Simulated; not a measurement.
# SrPd5: a hydrostatic pressure series

An exercise on one series of results from a longer session: the logs are not shown, and one member is left open.

Program: an electronic-structure code. Level of theory: DFT PBEsol, scalar-relativistic, plane waves, PAW. These are calculated values, not measurements.

1 further run of the same task is left out (set aside as unsound or not needed).

**Starting point**

Symmetry: P6/mmm, No. 191, hexagonal system. Conventional cell: a = 5.363 Å, b = 5.363 Å, c = 4.354 Å, α = 90.00°, β = 90.00°, γ = 120.00°. Sr (site symmetry 6/mmm) is surrounded by 18 Pd at 3.10 to 3.45 Å. Pd (site symmetry -6m2) is surrounded by 9 Pd at 2.67 to 3.10 Å and 3 Sr at 3.10 Å. Pd (site symmetry mmm) has 8 Pd at 2.67 to 2.68 Å in its first shell of neighbours.

Structure file:

```xyz
6
Lattice="5.3628 0.0000 0.0000 -2.6814 4.6444 0.0000 0.0000 0.0000 4.3537" Properties=species:S:1:pos:R:3 pbc="T T T"
Sr    0.0000    0.0000    0.0000
Pd    0.0000    3.0962    0.0000
Pd    2.6814    1.5481    0.0000
Pd    2.6814    0.0000    2.1769
Pd    1.3407    2.3222    2.1769
Pd   -1.3407    2.3222    2.1769
```

This cell was relaxed beforehand with the same method: volume 18.07 Å³/atom, gap on the mesh none (metal).

The first run:

File input.yaml:

```yaml
crystal:
  lattice:
    - [5.4138611594, 0.0, 0.0]
    - [-2.7069305797, 4.6885412966, 0.0]
    - [0.0, 0.0, 4.3951705238]
  atoms:
    - { symbol: Sr, position: [0.0, 0.0, 0.0] }
    - { symbol: Pd, position: [0.3333333333, 0.6666666667, 0.0] }
    - { symbol: Pd, position: [0.6666666667, 0.3333333333, 0.0] }
    - { symbol: Pd, position: [0.5, 0.0, 0.5] }
    - { symbol: Pd, position: [0.5, 0.5, 0.5] }
    - { symbol: Pd, position: [0.0, 0.5, 0.5] }
basis:
  ecutwfc: 420
kpoints:
  mp_grid: { grid: [12, 12, 8] }
hamiltonian:
  xc: pbesol
scf:
  occupations: { method: gaussian, width: 0.1 }
output:
  forces: true
  stress: true
  eigenvalues: true
relax:
  adjacent_minimum: "off"
  f_tol: 0.008
  max_steps: 50
  cell: { stress_tol: 0.08, p_target: -3.0 }
```

Run with:

```
> dft run input.yaml --threads 1 --pin off --max-ram 2560MiB --backend cpu --events-out ev --progress --plain --runs-dir out
```

Steps of the session up to this table: Relaxing at -3 GPa; Relaxing at 3 GPa; 8 GPa; Relaxing at 15 GPa; Target pressure 30 GPa; 60 GPa.

One table of the session follows, with a row left open; its other results are not shown here.

It belongs to the step «Volume, cell and gap against pressure». Lengths are those of the vectors of the cell that was run:

```
P (GPa)  V (Å³/atom)  a (Å)  b (Å)  c (Å)  ΔH (eV/atom)
     -3        18.53  5.415  5.415  4.378        -0.343
      0        18.07  5.363  5.363  4.354         0.000
      3            ?      ?      ?      ?             ?
      8        17.12  5.251  5.251  4.301         0.877
     15        16.49  5.177  5.177  4.262         1.611
     30        15.46  5.052  5.052  4.196         3.103
     60        14.11  4.880  4.880  4.104         5.861
```

Estimate the missing values for P (GPa) = 3.

Worked estimate for «V (Å³/atom)». A straight line through the neighbours (0, 18.07) and (8, 17.12) gives 18.07 + (17.12 − 18.07) × (3 − 0) / (8 − 0) = 17.71; a parabola fitted to 4 rows on both sides gives 17.69.

As computed: V (Å³/atom): 17.68; a (Å): 5.318; b (Å): 5.318; c (Å): 4.331; ΔH (eV/atom): 0.335. In «V (Å³/atom)» the line misses by +0.03 and the parabola by +0.01.

ΔH is E + PV over the energy at zero pressure; a, b and c are the vectors of the computed cell. 

Timing: 7 timed runs behind this (inputs of 6 atoms) took 1.8 to 2.8 min of wall time each (median 2 min), on one thread of Intel Xeon Platinum 8124M (Skylake/Cascade Lake) or Intel Xeon Platinum 8259CL (Skylake/Cascade Lake). Of these: PBEsol cell relaxation, 2.8 min. The hosts were shared with other jobs. The program was a development build.
